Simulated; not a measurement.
Crystal: RbPbCl3.

```
CELL_PARAMETERS angstrom
5.72308 0.00000 0.00000
0.00000 5.72308 0.00000
0.00000 0.00000 5.72308
ATOMIC_POSITIONS crystal
Pb 0.00000 0.00000 0.00000
Rb 0.50000 0.50000 0.50000
Cl 0.00000 0.00000 0.50000
Cl 0.00000 0.50000 0.00000
Cl 0.50000 0.00000 0.00000
```

The cell comes from a database or a generator and needn't be the stable form of this composition.

```yaml
Program: an electronic-structure code
Task: single point
Functional: PBE
Potentials_or_basis: built-in PAW
Cutoff: "420 eV (not typed: the program's choice for these potentials)"
k_mesh: 5 × 5 × 5
Occupations: fermi-dirac, width 0.05 eV
Spin: no spin polarisation
```

On this cell: pressure -0.2 GPa; largest force zero by symmetry; band gap on the k mesh 3.11 eV, direct.

The same run follows on a disturbed copy (atoms moved at random, drawn with an rms of 0.05 Å):

```xyz
5
Lattice="5.7231 0.0000 0.0000 0.0000 5.7231 0.0000 0.0000 0.0000 5.7231" Properties=species:S:1:pos:R:3 pbc="T T T"
Pb   -0.0425    0.0436   -0.0329
Rb    2.8820    2.8608    2.8517
Cl    0.0299    0.0138    2.8815
Cl   -0.0587    2.8975    0.0122
Cl    2.8862    0.0125    0.0299
```

Q: What changes?

A: The energy moves by +1.2 meV/atom; pressure -0.1 GPa; largest force 0.149 eV/Å; band gap on the k mesh 3.06 eV, direct.

Forces in eV/Å, atoms in the order of the input:
```
Pb   0.110 -0.032  0.095
Rb   0.003  0.007 -0.016
Cl  -0.008  0.014 -0.068
Cl  -0.007 -0.002 -0.006
Cl  -0.098  0.014 -0.006
```

Caveats: odd divisions of the mesh miss points on the zone boundary, where band edges often lie, so the gap on the mesh can be too wide; spin-orbit coupling is left out, which as a rule narrows the gap of such compounds by several tenths of an eV.

A k mesh can miss the band edges.

Time and hardware: of two timed runs behind this (PBE single point; inputs of 5 atoms), the shorter took 1.8 s of wall time and the longer 10 s, on 2 threads of AMD EPYC 7B13 (Zen 3). Launch command: `dft run input.yaml --threads 2 --pin off --max-ram 5120MiB --backend cpu --events-out ev --progress --plain --runs-dir out`. The hosts were shared, so the times are rough. The program was a development build.
